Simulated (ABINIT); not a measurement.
Write the native input for ABINIT 10.8.3 (patched build) that does the following.

```yaml
Task: relaxation of cell and atoms
Functional: PBEsol
Potentials_or_basis: JTH PAW PBE v2.0
Cutoff: 544 eV
k_mesh: 5 × 8 × 5
Occupations: fermi-dirac, width 0.05 eV
Spin: no spin polarisation
Cell_freedom_optcell: 2
Cutoff_smearing_ecutsm_Ha: 0.5
Optimiser_ionmov: 2
Force_stop_Ha/bohr: 0.0001
Fine-grid_cutoff: 1088.46 eV
```

TiAu:

```
Au Ti
1.0
     4.61507    0.00000    0.00000
     0.00000    2.95519    0.00000
     0.00000    0.00000    4.94751
Au Ti
2 2
Direct
  0.75000 0.50000 0.67589
  0.25000 0.50000 0.32411
  0.75000 0.00000 0.17981
  0.25000 0.00000 0.82019
```

The cell is a database's computed one.

These files were run (other wordings do the same):

run.abi

```
# Pseudopotentials
pp_dirpath "./"
pseudos "Au.GGA_PBE-JTH.xml, Ti.GGA_PBE-JTH.xml"

# Structure
acell 3*1.0 Angstrom
rprim
     4.6150713700     0.0000000000     0.0000000000
     0.0000000000     2.9551944000     0.0000000000
     0.0000000000     0.0000000000     4.9475130000
ntypat 2
znucl 79 22
natom 4
typat 1 1 2 2
xred
     0.7500000000     0.5000000000     0.6758895200
     0.2500000000     0.5000000000     0.3241104800
     0.7500000000     0.0000000000     0.1798094900
     0.2500000000     0.0000000000     0.8201905100
chkprim 0
chksymtnons 0
tolsym 1.0e-6

# Plane-wave basis
ecut 20.0
pawecutdg 40.0
pawxcdev 0

# k points
kptopt 1
ngkpt 5 8 5
nshiftk 1
shiftk 0.0 0.0 0.0

# Exchange and correlation
ixc -116133

# Bands and occupations
nband 28
occopt 3
tsmear 0.00183747

# SCF cycle
nstep 100
tolvrs 1.0e-9

# Output
iomode 3
prtwf 0
prtden 0
prteig 0
prtebands 0

# Relaxation
ionmov 2
ntime 60
tolmxf 0.0001
optcell 2
dilatmx 1.08
ecutsm 0.5
```

Potentials or basis: JTH PAW PBE v2.0.

The run is started by

```bash
$ mpirun --bind-to none -np 4 abinit run.abi > log 2>&1
```

Results of the run:

```json
{
  "Relaxed volume": "16.23 Å³/atom",
  "Relaxed cell": "a = 4.644 Å, b = 2.828 Å, c = 4.943 Å, α = 90.00°, β = 90.00°, γ = 90.00°",
  "Space group after relaxing (to 0.05 Å)": "Pmma (No. 51)",
  "Energy gained by relaxing": "23.4 meV/atom",
  "Ionic steps": "14",
  "Pressure after relaxing": "0.0 GPa",
  "Band gap on the k mesh": "none (metal or under the smearing width)",
  "Valence electrons inside the program's atomic spheres": "Au 9.63; Ti 10.15"
}
```

Caveat: the PAW data sets were made with another functional, which shifts forces and pressure a little.

Run time: 9.2 min on 4 MPI ranks on Arm Neoverse V1, on a shared host, peak memory 0.52 GiB a rank.
